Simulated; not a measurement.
# Trial inputs on Cd

All trials start from this input:

```yaml
crystal:
  lattice:
    - [1.6080291515, 0.9283960635, 2.44928741]
    - [-1.6080291515, 0.9283960635, 2.44928741]
    - [0.0, -1.856792127, 2.44928741]
  atoms:
    - { symbol: Cd, position: [0.0, 0.0, 0.0] }
basis:
  ecutwfc: 420
kpoints:
  mp_grid: { grid: [9, 9, 9] }
hamiltonian:
  xc: pbe
scf:
  occupations: { method: gaussian, width: 0.1 }
output:
  forces: true
  stress: true
  eigenvalues: true
```

Command:

```bash
dft run input.yaml --threads 1 --pin off --max-ram 1331MiB --backend cpu --events-out ev --progress --plain --runs-dir out
```

The run converges in 6 SCF iterations on 85 irreducible k-points: pressure 2.28 GPa, no gap.

The inputs are trials, many of them unsound on purpose. Their numbers show the effect of the settings and aren't properties of the material. Each trial's input is given as a difference from the reference's; energies are extrapolated to zero smearing where there is one, and pressure is positive in compression.

Problem. Trial 1:

```diff
 kpoints:
-  mp_grid: { grid: [9, 9, 9] }
+  mp_grid: { grid: [3, 3, 3], shift: [0.25, 0.25, 0.25] }
 hamiltonian:
-  xc: pbe
+  xc: hse06
 scf:
-  occupations: { method: gaussian, width: 0.1 }
+  occupations: { method: cold, width: 0.66 }
```

How does this run end?

Solution. The run converges in 15 SCF iterations on 27 irreducible k-points: pressure 2.37 GPa. It warns that the threshold of exact exchange is loose for the stress; that the SCF threshold is loose for the stress.

Wall time of the runs: PBE single point, 1.6 s; HSE06 single point, 10 s. They ran on one thread (processor not recorded). This isn't a like-for-like benchmark. The program was a development build.
